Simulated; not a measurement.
Write the native input for the program that does the following.

| Property | Result |
| --- | --- |
| Task | single point |
| Functional | PBE |
| Potentials or basis | built-in PAW |
| Cutoff | 420 eV (not typed: the program's choice for these potentials) |
| k mesh | 7 × 7 × 5 |
| Occupations | fermi-dirac, width 0.05 eV |
| Spin | no spin polarisation |

The system is Cu2S.

```
Cu S
1.0
     4.24894    0.00000    0.00000
    -2.12447    3.67969    0.00000
     0.00000    0.00000    5.36506
Cu S
4 2
Direct
  0.00000 0.00000 0.25000
  0.66667 0.33333 0.25000
  0.33333 0.66667 0.75000
  0.00000 0.00000 0.75000
  0.33333 0.66667 0.25000
  0.66667 0.33333 0.75000
```

The cell comes from a database or a generator and needn't be the stable form of this composition.

One way to write it, as run:

input.yaml

```yaml
crystal:
  lattice:
    - [4.2489421251, 0.0, 0.0]
    - [-2.1244710625, 3.6796918195, 0.0]
    - [0.0, 0.0, 5.365059]
  atoms:
    - { symbol: Cu, position: [0.0, 0.0, 0.25] }
    - { symbol: Cu, position: [0.6666666667, 0.3333333333, 0.25] }
    - { symbol: Cu, position: [0.3333333333, 0.6666666667, 0.75] }
    - { symbol: Cu, position: [0.0, 0.0, 0.75] }
    - { symbol: S, position: [0.3333333333, 0.6666666667, 0.25] }
    - { symbol: S, position: [0.6666666667, 0.3333333333, 0.75] }
hamiltonian:
  xc: pbe
  pseudopotentials: { kind: paw }
kpoints:
  mp_grid: { grid: [7, 7, 5] }
scf:
  occupations: { method: fermi_dirac, width: 0.05 }
output:
  forces: true
  stress: true
  eigenvalues: true
```

Potentials or basis: built-in PAW.

The run is started by

```sh
$ dft run input.yaml --threads 2 --pin off --max-ram 5120MiB --backend cpu --events-out ev --progress --plain --runs-dir out
```

It gave:

```json
{
 "Pressure": "1.3 GPa",
 "Band gap on the k mesh": "none (metal or under the smearing width)"
}
```

Caveat: the run has no spin polarisation.

It took 4.6 s on 2 threads of Arm Neoverse V1 (shared host), peak memory 0.4 GiB.
